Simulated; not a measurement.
# Structure relaxation of MgO₂

Theory: DFT PBE, scalar-relativistic, plane waves, PAW. Cutoff 420 eV, Γ-centred k mesh, Gaussian smearing, no spin polarisation in the final step.

The start is a database structure of MgO₂, space group Pa-3 (No. 205).

```yaml
crystal:
  lattice:
    - [4.82861, 0.00000, 0.00000]
    - [0.00000, 4.82861, 0.00000]
    - [0.00000, 0.00000, 4.82861]
  atoms:
    - { symbol: Mg, position: [0.00000, 0.50000, 0.50000] }
    - { symbol: Mg, position: [0.50000, 0.50000, 0.00000] }
    - { symbol: Mg, position: [0.50000, 0.00000, 0.50000] }
    - { symbol: Mg, position: [0.00000, 0.00000, 0.00000] }
    - { symbol: O, position: [0.41058, 0.08942, 0.91058] }
    - { symbol: O, position: [0.08942, 0.91058, 0.41058] }
    - { symbol: O, position: [0.91058, 0.41058, 0.08942] }
    - { symbol: O, position: [0.58942, 0.58942, 0.58942] }
    - { symbol: O, position: [0.41058, 0.41058, 0.41058] }
    - { symbol: O, position: [0.08942, 0.58942, 0.91058] }
    - { symbol: O, position: [0.91058, 0.08942, 0.58942] }
    - { symbol: O, position: [0.58942, 0.91058, 0.08942] }
```

Steps on the 4×4×4 mesh (12 atoms). 5 of 6 steps are shown, and the free energy counts from the last. Trial steps that were taken back and renewals of the plane-wave basis can be among the rows.

| step | ΔF (meV/atom) | V (Å³/atom) | P (GPa) | largest force component (eV/Å) |
| --- | --- | --- | --- | --- |
| 1 | 6.9 | 9.38 | 5.58 | 0.047 |
| 2 | 3.3 | 9.55 | 2.82 | 0.029 |
| 3 | 2.5 | 9.74 | 0.11 | 0.006 |
| 4 | 0.2 | 9.74 | 0.51 | 0.006 |
| 6 | 0.0 | 9.78 | 0.02 | 0.001 |

A final relaxation ran on a 6×6×6 mesh. The relaxed crystal, Pa-3 (No. 205):

```cif
data_structure
_symmetry_space_group_name_H-M 'Pa-3'
_symmetry_Int_Tables_number 205
_cell_length_a 4.8952
_cell_length_b 4.8952
_cell_length_c 4.8952
_cell_angle_alpha 90.000
_cell_angle_beta 90.000
_cell_angle_gamma 90.000
_cell_volume 117.30
loop_
_atom_site_label
_atom_site_type_symbol
_atom_site_symmetry_multiplicity
_atom_site_Wyckoff_symbol
_atom_site_fract_x
_atom_site_fract_y
_atom_site_fract_z
_atom_site_occupancy
Mg1 Mg 4 a 0.00000 0.50000 0.50000 1
O1 O 8 c 0.41150 0.08850 0.91150 1
```

| Quantity | Value |
| --- | --- |
| Volume per atom | 9.78 Å³ |
| Density | 3.19 g/cm³ |
| Energy over the elements | -1.678 eV/atom |
| Gap on the 6×6×6 mesh | 3.87 eV |

Energies over the elements count from the elements' standard structures at the same level (O₂ as a molecule), with no empirical corrections.

The final run used a 6×6×6 mesh on its 12-atom cell and 0.02 eV smearing.

Symmetry constrained the relaxation, so the result can be a saddle point.

Cost: 3 runs of about 0.82 core-minutes in all, on Arm Neoverse V2 (shared hosts).